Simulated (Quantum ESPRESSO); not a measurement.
TlBr under changes of volume

One of the cells (31.522 Å³/atom); the others are scaled copies at fixed shape and fractional positions:

```
Tl Br
1.0
     3.98000    0.00000    0.00000
     0.00000    3.98000    0.00000
     0.00000    0.00000    3.98000
Tl Br
1 1
Direct
  0.00000 0.00000 0.00000
  0.50000 0.50000 0.50000
```

- Program: Quantum ESPRESSO 7.5
- Functional: AM05
- Potentials or basis: PseudoDojo 0.4 FR PBE standard
- Cutoff: 844 eV
- Density cutoff: 3374 eV
- k mesh: 7 × 7 × 7
- Occupations: fermi-dirac, width 0.05 eV
- Spin: spin-orbit coupling, no magnetisation

```tsv
volume (Å³/atom)	energy over the lowest point (meV/atom)	pressure (GPa)	gap on the mesh (eV)
29.631	4.69	1.1	1.56
30.262	1.31	0.6	1.63
30.892	0.00	0.1	1.70
31.522	0.51	-0.3	1.76
32.153	2.62	-0.7	1.82
32.783	6.13	-1.1	1.87
33.414	?	?	?
```

Q: What does the run at 33.414 Å³/atom give?

A: Energy over the lowest point 10.88 meV/atom; pressure -1.4 GPa; gap on the mesh 1.92 eV.

Worked out: A Birch-Murnaghan fit of order 3 (a polynomial in V^(-2/3)) to the other rows has its minimum at 31.02 Å³/atom with B0 = V·E''(V) = 22 GPa and B' = 5.3. It gives 10.88 meV/atom at 33.414 Å³/atom, against the run's 10.88, and -dE/dV = -1.3 GPa, against -1.4. A straight line through the other rows of the gap, of slope 3.08 eV per unit of ln V, extrapolates to 1.94 eV, against the run's 1.92.

Energies are extrapolated to zero smearing.

Caveats: the potentials were made for another functional, which shifts forces and pressure; an odd mesh through Γ misses points on the zone boundary, where band edges often lie.

Cost: 7 timed runs behind this (AM05 single point with spin-orbit coupling; inputs of 2 atoms) took 49 to 53 s of wall time each (median 51 s), on one thread of Arm Neoverse V2. Launch command: `OMP_NUM_THREADS=1 pw.x -in pw.in > pw.out`. The hosts were shared, so the times are rough.
